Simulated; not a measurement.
## Ti3AlC2: experiment and calculation

**The experiment to reproduce.**

“Li-ion storage properties of two-dimensional titanium-carbide synthesized via fast one-pot method in air atmosphere”, 2021, pmc:8385058 reports, for a powder of Ti3AlC2: lattice constant a 3.08 Å; lattice constant c 18.56 Å.

The calculation below tries to reproduce these values; the comparison stands at the end.

All numbers below come from an electronic-structure code, DFT PBE, scalar-relativistic, plane waves, PAW.

Settings: cutoff 420 eV, Γ-centred mesh 12×12×2 on the computed 12-atom cell, Gaussian smearing of 0.10 eV; no spin polarisation.

Relaxed structure:

```cif
data_structure
_symmetry_space_group_name_H-M 'P 1'
_symmetry_Int_Tables_number 1
_cell_length_a 3.0789
_cell_length_b 3.0789
_cell_length_c 18.6627
_cell_angle_alpha 90.000
_cell_angle_beta 90.000
_cell_angle_gamma 120.000
_cell_volume 153.21
loop_
_atom_site_label
_atom_site_type_symbol
_atom_site_fract_x
_atom_site_fract_y
_atom_site_fract_z
_atom_site_occupancy
Ti1 Ti 0.00000 0.00000 0.00000 1
Ti2 Ti 0.00000 0.00000 0.50000 1
Ti3 Ti 0.33333 0.66667 0.12684 1
Ti4 Ti 0.66667 0.33333 0.62684 1
Ti5 Ti 0.33333 0.66667 0.37316 1
Ti6 Ti 0.66667 0.33333 0.87316 1
Al1 Al 0.00000 0.00000 0.25000 1
Al2 Al 0.00000 0.00000 0.75000 1
C1 C 0.33333 0.66667 0.56933 1
C2 C 0.66667 0.33333 0.06933 1
C3 C 0.33333 0.66667 0.93067 1
C4 C 0.66667 0.33333 0.43067 1
```

| Quantity | Value |
| --- | --- |
| Space group | P6_3/mmc (No. 194) |
| Volume per atom | 12.77 Å³ |
| Formation energy from the elements' standard states (uncorrected) | -0.779 eV/atom |
| Kohn–Sham band gap | none (metal) |
| Density of states at the Fermi level | 3.5 states/eV per cell |
| Orbital (Löwdin) character within 0.5 eV of the Fermi level | Ti 3d 80 %, Al 3p 10 % |

Against the measured lattice constant a of Ti3AlC2, 3.08 Å (powder; “Li-ion storage properties of two-dimensional titanium-carbide synthesized via fast one-pot method in air atmosphere”, 2021, pmc:8385058), the calculated 3.079 Å is off by 0.0 %. A measured lattice constant c of Ti3AlC2 is 18.56 Å (powder; “Li-ion storage properties of two-dimensional titanium-carbide synthesized via fast one-pot method in air atmosphere”, 2021, pmc:8385058); the calculated 18.663 Å exceeds it by 0.6 %. The calculation is for 0 K without zero-point motion.

It was relaxed from a cell as deposited in COD. Löwdin shares on free-atom orbitals overweight diffuse shells.

Wall times with 12 atoms in the input, where recorded: PBE single point, 88 s; PBE cell relaxation, 1.8 min. They ran on one thread of Arm Neoverse V2. Launch command: `dft run input.yaml --threads 1 --pin off --max-ram 2560MiB --backend cpu --events-out ev --progress --plain --runs-dir out`. The times give a sense of scale, and aren't a controlled comparison. The hosts were shared with other jobs. The program was a development build.
